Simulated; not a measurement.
# NbRh under changes of volume

One of the cells (15.249 Å³/atom); the others are scaled copies at fixed shape and fractional positions:

```
CELL_PARAMETERS angstrom
4.51000 0.00000 0.00000
0.00000 2.81300 0.00000
0.00000 0.00000 4.80800
ATOMIC_POSITIONS crystal
Rh 0.75000 0.50000 0.32800
Rh 0.25000 0.50000 0.67200
Nb 0.75000 0.00000 0.81800
Nb 0.25000 0.00000 0.18200
```

```yaml
Program: an electronic-structure code
Functional: r2SCAN
Potentials_or_basis: built-in PAW
Cutoff: "500 eV (not typed: the program's choice for these potentials)"
k_mesh: 6 × 9 × 6
Occupations: fermi-dirac, width 0.05 eV
Spin: no spin polarisation
```

```csv
volume (Å³/atom),energy over the lowest point (meV/atom),pressure (GPa),largest force (eV/Å)
14.334,94.00,24.9,0.765
14.639,53.20,18.1,0.740
14.944,?,?,?
15.249,7.37,6.4,0.696
15.554,0.00,1.5,0.677
15.859,1.64,-3.0,0.660
16.164,11.38,-7.1,0.644
```

Problem. What does the run at 14.944 Å³/atom give?

Solution. Energy over the lowest point 24.73 meV/atom; pressure 12.0 GPa; largest force 0.717 eV/Å.

Worked out: A Birch-Murnaghan fit of order 3 (a polynomial in V^(-2/3)) to the other rows has its minimum at 15.65 Å³/atom with B0 = V·E''(V) = 235 GPa and B' = 4.3 at fixed shape and positions, which overstates the stiffness. It gives 24.73 meV/atom at 14.944 Å³/atom, against the run's 24.73, and -dE/dV = 11.9 GPa, against 12.0.

Energies are extrapolated to zero smearing.

Caveats: the PAW data sets come from PBE, with cores solved anew for the run's functional, which leaves a small shift of forces and pressure.

Time and hardware: 7 timed runs behind this (r2SCAN single point; inputs of 4 atoms) took 11 to 14 s of wall time each (median 11 s), on 2 threads of Arm Neoverse V2. Launch command: `dft run input.yaml --threads 2 --pin off --max-ram 5632MiB --backend cpu --events-out ev --progress --plain --runs-dir out`. The hosts were shared with other jobs. The program was a development build.
